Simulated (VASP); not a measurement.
RbCl:

```
Rb Cl
1.0
     3.93597    0.00000    0.00000
     0.00000    3.93597    0.00000
     0.00000    0.00000    3.93597
Rb Cl
1 1
Direct
  0.00000 0.00000 0.00000
  0.50000 0.50000 0.50000
```

Measurements of this composition are mostly on another form, of space group No. 225.

* Program: VASP 6.6.1
* Task: relaxation of cell and atoms
* Functional: PBE
* Dispersion: D3
* Potentials or basis: VASP PAW PBE potentials, release 64 (Rb_sv, Cl)
* Cutoff: 600 eV
* k mesh: 7 × 7 × 7
* Occupations: fermi-dirac, width 0.05 eV
* Spin: no spin polarisation

At the start: pressure 0.8 GPa; volume 30.49 Å³/atom.

Q: Where does the relaxation end?

A: Over 3 steps the energy falls by 3.2 meV/atom and the volume is 31.85 Å³/atom (+4.5 %); space group Pm-3m (No. 221, to 0.05 Å).

Step by step:
```
step  energy change (eV)  largest force (eV/Å)  pressure (GPa)  volume (Å³)
   1              0.0000                0.0000            0.80        60.98
   2             -0.0049                0.0000            0.39        62.33
   3             -0.0065                0.0000            0.01        63.69
```

Final structure:
```xyz
2
Lattice="3.9936 0.0000 0.0000 0.0000 3.9936 0.0000 0.0000 0.0000 3.9936" Properties=species:S:1:pos:R:3 pbc="T T T"
Rb    0.0000    0.0000    0.0000
Cl    1.9968    1.9968    1.9968
```

Time and hardware: the PBE+D3 cell relaxation behind this (2 atoms in its input) needed 19 s of wall time on one MPI rank of AMD EPYC 9R45 (Zen 5). Launch command: `mpirun -np 1 vasp_std > vasp.out`. The host was shared with other jobs.
